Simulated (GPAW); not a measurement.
Runs of GPAW 26.7.0 on C. The structure is cubic, space group Fd-3m (No. 227). The conventional cell has a = 3.567 Å, b = 3.567 Å, c = 3.567 Å, α = 90.00°, β = 90.00°, γ = 90.00°. C (site symmetry -43m) has 4 C at 1.54 Å as nearest neighbours. This isn't the form of C at room conditions, which is graphite.

| task | level | potentials or basis | cell | k mesh | cutoff (eV) | optimizer | fmax | max steps | target pressure | convergence | gap on the mesh (eV) | pressure (GPa) | V0 of scaled cells (Å³/atom) | B0 (GPa) |
| --- | --- | --- | --- | --- | --- | --- | --- | --- | --- | --- | --- | --- | --- | --- |
| equation of state | PBE | SG15 ONCV 1.2, pw | as given | 10 × 10 × 10 | 1100 | - | - | - | - | - | - | - | 5.68 | 431 |
| single point | PBEsol | PAW data sets generated in the run's folder for this functional, pw | atoms moved at random, drawn with an rms of 0.05 Å | 13 × 13 × 13 | 800 | - | - | - | - | - | 3.11 | -4.4 | - | - |
| equation of state | PBEsol+D3(BJ) | PAW data sets generated in the run's folder for this functional, pw | as given | 10 × 10 × 10 | 800 | - | - | - | - | - | - | - | 5.57 | (b) |
| relaxation of cell and atoms | PBEsol | PAW data sets generated in the run's folder for this functional, pw | relaxed to 20 GPa | 13 × 13 × 13 | 800 | BFGS | 0.02 eV/Å | 60 | 20 GPa | density=1e-05 forces=0.0001 | 4.13 | 20.0 | - | - |
| relaxation of cell and atoms | PBEsol | PAW data sets generated in the run's folder for this functional, pw | relaxed to 10 GPa | 13 × 13 × 13 | 800 | BFGS | 0.02 eV/Å | 60 | 10 GPa | density=1e-05 forces=0.0001 | 4.08 | 10.3 | - | - |
| band structure | BP86 | PAW data sets generated in the run's folder for this functional, pw | as given | 10 × 10 × 10 | 800 | - | - | - | - | - | 4.22 | 4.3 | - | - |
| relaxation of cell and atoms | PBEsol | PAW data sets generated in the run's folder for this functional, pw | relaxed to 2 GPa | 13 × 13 × 13 | 800 | BFGS | 0.02 eV/Å | 60 | 2 GPa | density=1e-05 forces=0.0001 | 4.05 | 2.1 | - | - |
| relaxation of cell and atoms | PBEsol | PAW data sets generated in the run's folder for this functional, pw | relaxed to 30 GPa | 13 × 13 × 13 | 800 | BFGS | 0.02 eV/Å | 60 | 30 GPa | density=1e-05 forces=0.0001 | 4.17 | 30.0 | - | - |
| single point | PBEsol | PAW data sets generated in the run's folder for this functional, pw | as given | 13 × 13 × 13 | 800 | - | - | - | - | - | 4.01 | -5.2 | - | - |
| relaxation of cell and atoms | PBEsol | PAW data sets generated in the run's folder for this functional, pw | relaxed | 13 × 13 × 13 | 800 | BFGS | 0.02 eV/Å | 60 | - | density=1e-05 forces=0.0001 | (a) | 0.0 | - | - |
| equation of state | PBEsol | PAW data sets generated in the run's folder for this functional, pw | as given | 13 × 13 × 13 | 800 | - | - | - | - | - | - | - | 5.62 | 450 |
| equation of state | BP86 | PAW data sets generated in the run's folder for this functional, pw | as given | 10 × 10 × 10 | 800 | - | - | - | - | - | - | - | 5.74 | (c) |

Alike in all rows: no spin polarisation; smearing fermi-dirac 0.05 eV.

**Question.** Estimate the missing entries.

**Answer.** (a) 4.04; (b) 457; (c) 424.

Caveats: an odd mesh through Γ misses points on the zone boundary, where band edges often lie (some runs); the real-space grid changes only in steps as the cell moves (some runs).

Wall time of the runs with 2 atoms in the input: BP86 band structure, 15 s; PBEsol cell relaxation (5 runs), 27 to 37 s each; PBE equation of state, 46 s; BP86 equation of state, 47 s; PBEsol+D3(BJ) equation of state, 49 s; PBEsol single point (2 runs), 12 s to 2.5 min each; PBEsol equation of state, 86 s. They ran on one thread of Arm Neoverse V2 or Intel Xeon Platinum 8488C (Sapphire Rapids). This isn't a like-for-like benchmark. The hosts were shared, so the times are rough.
